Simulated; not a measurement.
# SnS2 (Berndtite-2T): field gradients as cell or settings change, part 2 of 4

More tests of how the quadrupolar parameters of SnS2 (Berndtite-2T) respond to changes of cell, atoms or settings. The cell is an entry of the Crystallography Open Database (COD). Its positions were relaxed in an earlier run. Planned: z stretched by -3 %, ions relaxed; z stretched by -2 %, ions relaxed; z stretched by -1 %, ions relaxed; z stretched by +1 %, ions relaxed.

DFT, PBE, plane-wave PAW, default files, scalar-relativistic, frozen cores.

## 3. Z stretched by -2 %, ions relaxed

input.yaml reads:

```yaml
crystal:
  lattice:
    - [3.605, 0.0, 0.0]
    - [-1.8025, 3.1220215806, 0.0]
    - [0.0, 0.0, 5.3508]
  atoms:
    - { symbol: Sn, position: [0.0, 0.0, 0.0] }
    - { symbol: S, position: [0.6666666667, 0.3333333333, 0.728699389] }
    - { symbol: S, position: [0.3333333333, 0.6666666667, 0.271300611] }
kpoints:
  mp_grid: { grid: [14, 14, 8] }
scf:
  occupations: { method: fermi_dirac, width: 0.02 }
hamiltonian:
  xc: pbe
  pseudopotentials: { kind: paw, frozen_core: stored }
output:
  forces: true
  stress: true
  populations: true
  efg: { quadrupole_moments_barn: { Sn: -0.132, S: -0.0694 } }
  write_density: true
  write_potential: true
  elf: true
  volumetric_format: npy
relax:
  f_tol: 0.02
  max_steps: 60
```

Started as:

```sh
dft run input.yaml --threads 1 --pin off --max-ram 3072MiB --backend cpu --events-out ev --progress --plain --runs-dir out
```

The program printed:

```text
Warning: output.stress: scf.convergence.dr2_threshold = 1e-7 eV (the SCF's general default) is looser than the 3e-10 eV advised for a printed stress (1e-10 eV for each atom of the cell: 3). What an SCF threshold leaves in a stress goes as its square root, and in the free energy as the threshold itself, and one threshold admits the most on a small cell: of the crystals measured, under no hybrid functional and no lock of the moments, on runs that ended without the residual-converged pass, on stresses that held no estimate of that error, the worst erred by over 100 MPa in a component at 1e-7 eV an atom and by under 5 at 1e-10. Every solve of this run answers to scf.convergence.dr2_threshold, and the tensor of one is reported: a single SCF on the reported geometry and on this run's grids (its basis.xc_grid and basis.ecutrho_ratio typed), with scf.convergence.dr2_threshold at 3e-10 eV or tighter, prints it and tightens no other solve. Else set scf.convergence.dr2_threshold to 3e-10 eV or tighter. The threshold is an SCF's pass mark: one that does not reach it within its budget of iterations ends unconverged, or closes short of it on a stop that the run arms, and scf.convergence.dr2_threshold's page says what that costs each kind of run
Warning: RAYON_NUM_THREADS=1 ignored (pool sized by the plan → 1); use --threads N
Sn: output.efg is read without spin–orbit coupling, which moves field gradients at and beside such atoms by some per cent and up to a factor of two; PAW files take it under magnetization.noncollinear and magnetization.spin_orbit
Engine: dft, x86_64-unknown-linux-gnu
Pseudopotentials: kind: paw
Pseudopotential: Sn, paw, valence charge 14, recommended cutoff 420 eV (normal), Sn.paw
Pseudopotential: S, paw, valence charge 6, recommended cutoff 420 eV (normal), S.paw
Functional definition: PBE
  parameter kappa = 0.804
  parameter beta = 0.06672455060314922
  exchange = pbe_x(kappa = kappa, mu = beta*pi^2/3)
  correlation = pbe_c(beta = beta)
Crystal: 3 atoms, lattice volume = 60.223 Å³
Basis set: ecut = 420 eV, 1145 PW (Γ), exchange–correlation on 50×50×72 points (8 copies of the dense FFT grid, shifted against one another)
Bands: 17, of which v1, the nominal top of the filled ones, is band 13 counted from 1 (12 counted from 0)
Symmetry: 12 space group operations
Space group: P-3m1 (ITA 164), of the structure as read, at distance tolerance 3.9e-5 Å
k-points: 168 of 1568
Non-local potential: Sn, projectors of the file, l = 0: 2, l = 1: 2, l = 2: 2, l = 3: 2
Non-local potential: S, projectors of the file, l = 0: 2, l = 1: 2, l = 2: 2
PAW form: soft (Blöchl's): semilocal exchange-correlation on the pseudo side does not see the compensation charge
PAW one-centre angular grid: Sn, 590 points (default); XC on 64 Gauss nodes
PAW one-centre angular grid: S, 110 points (default); XC on 64 Gauss nodes
Initial density: superposition of atomic densities (neutral atoms: chi_scale 0, normalization atom), corrected by the library's trained network
Initial wavefunctions: pseudopotential atomic-orbital guess
Functional: x = pbe(κ = 0.804, μ = 0.2195149727645171), c = pbe(β = 0.06672455060314922)
SCF iter   1: F=—  HF=-7829.170796 eV  |F-HF|=—  |Δ(HF+E_count)|=         —  Δρ=1.30e-3  dr2=8.45e-4  ethr=1.77e-3  ⟨swp⟩=6.4  Hψ=17125  notcnv=0
preconditioner: auto → Resta (q_TF=auto, 2.372 Å⁻¹)  ε∞=3.2  [insulator: Δε(μ)=0.931 eV  Ē_g=16.319 eV  σ=0.020 eV  W_gap=1.00  n_scr=22 (ndim 8)  ℏωp=24.4 eV  f_vac=0.006  D(μ)=0.00/eV (n_scr^D=0)  ε∞_Penn≈3.2]
SCF iter   2: F=—  HF=-7829.169850 eV  |F-HF|=—  |Δ(HF+E_count)|=   9.46e-4  Δρ=7.59e-4  dr2=3.38e-4  ethr=3.25e-6  ⟨swp⟩=2.0  Hψ=6474  notcnv=0
SCF iter   3: F=—  HF=-7829.170025 eV  |F-HF|=—  |Δ(HF+E_count)|=   1.74e-4  Δρ=4.21e-4  dr2=6.61e-5  ethr=1.30e-6  ⟨swp⟩=2.0  Hψ=5698  notcnv=0
SCF iter   4: F=—  HF=-7829.169994 eV  |F-HF|=—  |Δ(HF+E_count)|=   3.03e-5  Δρ=1.80e-4  dr2=1.35e-5  ethr=2.54e-7  ⟨swp⟩=2.0  Hψ=3801  notcnv=0
iter 5 did not close the SCF: its close was put off for the readings that it lacked (scf_convergence_deferred on its scf_iter line)
SCF iter   5: F=-7829.169990 eV  HF=-7829.169990 eV  |F-HF|=7.64e-7  |Δ(HF+E_count)|=   4.03e-6  Δρ=3.08e-5  dr2=1.16e-6  ethr=5.21e-8  ⟨swp⟩=2.0  Hψ=5040  notcnv=0
SCF iter   6: F=-7829.169990 eV  HF=-7829.169990 eV  |F-HF|=1.38e-8  |Δ(HF+E_count)|=   1.74e-7  Δρ=1.11e-5  dr2=6.71e-8  ethr=4.44e-9  ⟨swp⟩=7.2  Hψ=18325  notcnv=0
SCF 1 converged in 6 iterations: F = -7829.169990 eV  dr2 = 6.71e-8
relax step   1: F+E_penalty+E_count = -7829.16999015 eV  Δ(F+E_penalty+E_count) = +0.000e0 eV  max|allowed force component| = 2.917e-1 eV/Å  Δτ_max = 0.0000 Å  (6 SCF iters, dr2 threshold 1.00e-5 eV, accepted)
Initial density: handed on by an earlier stage of this run
Initial wavefunctions: those handed on with the density
iter 1 solved again at ethr=1.30e-5 eV; its pass at ethr=3.10e-3 eV (dr2=3.39e-3 eV) is discarded
SCF iter   1: F=—  HF=-7829.170259 eV  |F-HF|=—  |Δ(HF+E_count)|=         —  Δρ=2.65e-3  dr2=3.92e-3  ethr=1.30e-5  ⟨swp⟩=2.0  Hψ=13577  notcnv=0
preconditioner: auto → Resta (q_TF=auto, 2.372 Å⁻¹)  ε∞=3.3  [insulator: Δε(μ)=0.735 eV  Ē_g=16.195 eV  σ=0.020 eV  W_gap=1.00  n_scr=22 (ndim 8)  ℏωp=24.4 eV  f_vac=0.003  D(μ)=0.00/eV (n_scr^D=0)  ε∞_Penn≈3.3]
SCF iter   2: F=—  HF=-7829.169382 eV  |F-HF|=—  |Δ(HF+E_count)|=   8.78e-4  Δρ=1.40e-3  dr2=1.01e-3  ethr=1.30e-5  ⟨swp⟩=2.3  Hψ=4209  notcnv=0
SCF iter   3: F=—  HF=-7829.169161 eV  |F-HF|=—  |Δ(HF+E_count)|=   2.21e-4  Δρ=2.28e-4  dr2=4.88e-5  ethr=3.88e-6  ⟨swp⟩=2.5  Hψ=3989  notcnv=0
SCF iter   4: F=-7829.169161 eV  HF=-7829.169160 eV  |F-HF|=1.90e-6  |Δ(HF+E_count)|=   1.67e-6  Δρ=8.37e-5  dr2=3.64e-6  ethr=2.05e-8  ⟨swp⟩=8.6  Hψ=21827  notcnv=0
SCF 2 converged in 4 iterations: F = -7829.169161 eV  dr2 = 3.64e-6
relax step   2: F+E_penalty+E_count = -7829.16916145 eV  Δ(F+E_penalty+E_count) = +8.287e-4 eV  max|allowed force component| = 3.023e-1 eV/Å  Δτ_max = 0.0467 Å  (4 SCF iters, dr2 threshold 5.32e-6 eV, rejected (line search))
SCF iter   1: F=—  HF=-7829.176779 eV  |F-HF|=—  |Δ(HF+E_count)|=         —  Δρ=1.38e-3  dr2=1.04e-3  ethr=4.15e-5  ⟨swp⟩=4.1  Hψ=8664  notcnv=0
preconditioner: auto → Resta (q_TF=auto, 2.372 Å⁻¹)  ε∞=3.3  [insulator: Δε(μ)=0.873 eV  Ē_g=16.257 eV  σ=0.020 eV  W_gap=1.00  n_scr=22 (ndim 8)  ℏωp=24.4 eV  f_vac=0.004  D(μ)=0.00/eV (n_scr^D=0)  ε∞_Penn≈3.3]
SCF iter   2: F=—  HF=-7829.176531 eV  |F-HF|=—  |Δ(HF+E_count)|=   2.47e-4  Δρ=7.38e-4  dr2=2.66e-4  ethr=3.99e-6  ⟨swp⟩=1.6  Hψ=4915  notcnv=0
SCF iter   3: F=—  HF=-7829.176464 eV  |F-HF|=—  |Δ(HF+E_count)|=   6.69e-5  Δρ=1.16e-4  dr2=1.32e-5  ethr=1.02e-6  ⟨swp⟩=2.4  Hψ=4046  notcnv=0
SCF iter   4: F=—  HF=-7829.176523 eV  |F-HF|=—  |Δ(HF+E_count)|=   5.83e-5  Δρ=4.42e-5  dr2=8.91e-7  ethr=5.07e-8  ⟨swp⟩=2.4  Hψ=4187  notcnv=0
SCF iter   5: F=-7829.176523 eV  HF=-7829.176523 eV  |F-HF|=2.18e-8  |Δ(HF+E_count)|=   4.58e-7  Δρ=7.88e-6  dr2=4.01e-8  ethr=3.85e-10  ⟨swp⟩=8.8  Hψ=18571  notcnv=0
SCF 3 converged in 5 iterations: F = -7829.176523 eV  dr2 = 4.01e-8
relax step   3: F+E_penalty+E_count = -7829.17652306 eV  Δ(F+E_penalty+E_count) = -6.533e-3 eV  max|allowed force component| = 3.934e-3 eV/Å  Δτ_max = 0.0222 Å  (5 SCF iters, accepted)
NSCF: frozen V_eff on 168 k-points
the band table was solved once a step of the walk had ended and its energy, with any forces and stress, was formed, with the checks that follow a solve (16577 applications of the Hamiltonian). They found nothing against the state; the energy, forces and stress were not computed again (output.eigenvalues in the input reference)
SCF converged after 5 iterations
Free energy (F): -7829.176523 eV
Harris-Foulkes:  -7829.176523 eV  (|F-HF|=2.18e-8)
Internal energy: -7829.176523 eV  (E = F + TS)
E sigma→0 (E₀):  -7829.176523 eV
Fermi energy:    9.240805 eV
--- Per-component energies (eV) ---
  E_band       = -76.890676
  E_kinetic    = 403.825314
  E_local      = -1308.075066  (includes V_loc(G=0)·N_el)
  E_nonlocal   = 27.379330
  E_hartree    = 722.900411
  E_xc         = -576.214612
  E_vxc        = -270.818548  (∫ρ·V_xc dr)
  E_paw        = -5343.340976  (= ΣΔE_a)
  E_vpaw       = -375.005552  (= ΣTr[D̂ρ^β])
  E_aug_tail   = 0.000003  (compensation charges beyond the density's cutoff)
  E_ewald      = -1755.650927
  E_smearing   = -0.000000  (= −TS)
  E_closure    = -0.000000  (closes the sum)
  Σ components = -7829.176523   (vs F -7829.176523, Δ=0.00e0)
--- Forces (eV/Å), atoms counted from 1 ---
  atom   1  Sn     0.00000000     0.00000000     0.00000000
  atom   2  S     -0.00000000     0.00000000    -0.00393441
  atom   3  S      0.00000000    -0.00000000     0.00393441
  max |Σ_I F_I| component: 1.29e-31 eV/Å
--- Stress (GPa, compression-positive) ---
        8.679233       0.000000       0.000000
        0.000000       8.679233      -0.000000
        0.000000      -0.000000       8.625673
  P = ⅓ Tr σ = 8.6614 GPa (86.614 kbar)
--- PAW observables at the nuclei: V_zz in 10²¹ V/m², potentials from the cell's mean, atoms counted from 1 ---
  atom   1  Sn V_zz =    +1.116429   η = 0.0000   by run symmetry: allowed   C_q = -3.5634 MHz
            electrostatic potential = -8171.661826 V   contact ρ = none
  atom   2  S  V_zz =    -3.516051   η = 0.0000   by run symmetry: allowed   C_q = +5.9002 MHz
            electrostatic potential = -1636.125730 V   contact ρ = none
  atom   3  S  V_zz =    -3.516051   η = 0.0000   by run symmetry: allowed   C_q = +5.9002 MHz
            electrostatic potential = -1636.125730 V   contact ρ = none
--- Band table (eV; the first three rows and the last of 168) ---
  k-point 0: bands = ["-12.7191", "-12.7191", "-12.6705", "-12.6388", "-12.6388", "-6.0020", "-3.4502", "1.9643", "7.6221", "7.6221", "7.6754", "7.6754", "8.7850", "10.3217", "11.8768", "13.8960", "13.8960"]
  k-point 1: bands = ["-12.7191", "-12.7191", "-12.6703", "-12.6388", "-12.6388", "-5.9520", "-3.5833", "2.1923", "7.5204", "7.5204", "7.7977", "7.7977", "8.2800", "10.6974", "11.9156", "13.7899", "13.7899"]
  k-point 2: bands = ["-12.7191", "-12.7191", "-12.6700", "-12.6389", "-12.6389", "-5.8116", "-3.9061", "2.7935", "7.3355", "7.4283", "7.4283", "7.9410", "7.9410", "11.2724", "12.0075", "13.5541", "13.5541"]
  k-point 167: bands = ["-12.7581", "-12.7330", "-12.6488", "-12.6327", "-12.6099", "-3.2792", "-3.1720", "1.0962", "3.5250", "3.6980", "4.3109", "8.2791", "8.2931", "11.7043", "13.4195", "13.5477", "15.0766"]
--- Relaxed structure (3 steps of the walk, 2 accepted, 0 SCFs on fresh bases) ---
  F+E_penalty+E_count = -7829.17652306 eV   max|allowed force component| = 3.934e-3 eV/Å
  atoms:
    - { symbol: Sn, position: [-1.424636112362806e-34, 0.0, 0.0] }
    - { symbol: S, position: [0.6666666666666666, 0.33333333333333337, 0.7245478317295216] }
    - { symbol: S, position: [0.33333333333333337, 0.6666666666666667, 0.2754521682704785] }
--- Löwdin populations: 3 sites ---
  site symbol       q [e]
     0     Sn     13.2253
     1      S      6.3108
     2      S      6.3108
  spilling = 0.005887 (of n_electrons = 26.000000)
```

Wall time 68 s (1 thread of Intel Xeon at 2.50GHz (Skylake/Cascade Lake), shared host); peak memory 0.48 GiB.

Step by step:

```
        step  energy change (eV)  largest force component (eV/Å)
           1              0.0000                           0.292
2 (rejected)              0.0008                           0.302
           3             -0.0065                           0.004
```

Atom 3 and its like (S) moved farthest, 0.022 Å; the mean move was 0.015 Å.

State: gap on the mesh 0.85 eV, largest force 0.004 eV/Å, pressure 8.7 GPa.

Against step 2 (V_zz in 10²¹ V/m²):

```
site  atoms  V_zz, step 2  V_zz, step 3  η, step 2  η, step 3
  Sn      1          1.19          1.12       0.00       0.00
   S   2, 3         -3.60         -3.52       0.00       0.00
```

The sizes of the gradients above 0.15 moved by 6 % at Sn (1.19 to 1.12). With rigid cores the core electrons don't respond to the crystal's field.

Density in a lattice plane of the grid's cell (edges 3.60 and 5.35 Å, at 0.000 of the third edge), which holds Sn.

Ten even steps from '0' (0.02 e/Å³) to '9' (16.83 e/Å³):
```
7521000000000125
2210000000000012
0000000000000000
0000000000000000
0000000000000000
0000000000000000
0000000000000000
0000000000000000
0000000000000000
0000000000000000
0000000000000000
0000000000000000
0000000000000000
0000000000000000
0000000000000000
0000000000000000
0000000000000000
2210000000000012
7521000000000125
9731000000000137
```
Columns run along the first of these edges and rows up along the second, over one cell in 16 and 20 even steps from the bottom left corner. Atoms in the plane (fractional): Sn at (1.00, 0.00).

ELF in the same plane.

Ten even steps from '0' (0.00) to '9' (0.75):
```
0012333222333210
1123334444433321
3333457777754333
3333578999875333
2224689999986422
1113589999985311
0012478999874210
0001246676642100
0000112232211000
0000001111100000
0000112232211000
0001246676642100
0012478999874210
1113589999985311
2224689999986422
3333578999875333
3333457777754333
1123334444433321
0012333222333210
0002322212223200
```
Columns run along the first of these edges and rows up along the second, over one cell in 16 and 20 even steps from the bottom left corner. Atoms in the plane (fractional): Sn at (1.00, 0.00).

Both are smooth fields of the valence electrons: close to the nuclei they are not physical.

Maxima of ELF outside the ion cores: 0.92 beside S, off the lines to its neighbours, 0.9 Å from S; 0.88 on the S–Sn line, 0.8 Å from S.

(Continued in part 3 of 4.)
